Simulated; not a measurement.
**CrAgO2: the effect of functional**

The system is CrAgO2.

```
Ag Cr O
1.0
     1.52177    0.87860    6.29101
    -1.52177    0.87860    6.29101
     0.00000   -1.75719    6.29101
Ag Cr O
1 1 2
Direct
  0.00000 0.00000 0.00000
  0.50000 0.50000 0.50000
  0.88810 0.88810 0.88810
  0.11190 0.11190 0.11190
```

The cell isn't the ideal one: volume scaled by 1.06.

Alike in all runs:

| Quantity | Value |
| --- | --- |
| Program | unnamed code |
| Task | single point |
| Potentials or basis | all-electron LAPW, scalar-relativistic |
| Cutoff | 358 eV (chosen from the basis error) |
| Basis error allowed | 0.002 eV/atom |
| k mesh | 10 × 10 × 10 |
| Occupations | fermi-dirac, width 0.05 eV |
| Spin | collinear spin, ferromagnetic start |
| Starting moments | [0.0, 3.0, 0.0, 0.0] μB |

| functional | gap on the mesh (eV) | pressure (GPa) | largest force (eV/Å) |
| --- | --- | --- | --- |
| LDA | 0.34 | -17.4 | 0.96 |
| PBEsol | ? | ? | ? |
| r2SCAN | 1.45 | -8.9 | 0.79 |

What does the run with functional PBEsol give?

gap on the mesh 0.50 eV; pressure -11.7 GPa; largest force 0.87 eV/Å.

Caveats: a cell with one magnetic atom can't hold antiferromagnetic order, which such compounds often take.

A k mesh can miss the band edges.

Wall time of the runs with 4 atoms in the input: LDA single point, 48 s; PBEsol single point, 64 s; r2SCAN single point, 77 s. They ran on 4 threads of Intel Xeon at 2.7 GHz. The times give a sense of scale, and aren't a controlled comparison. The hosts were shared, so the times are rough. The program was a development build.
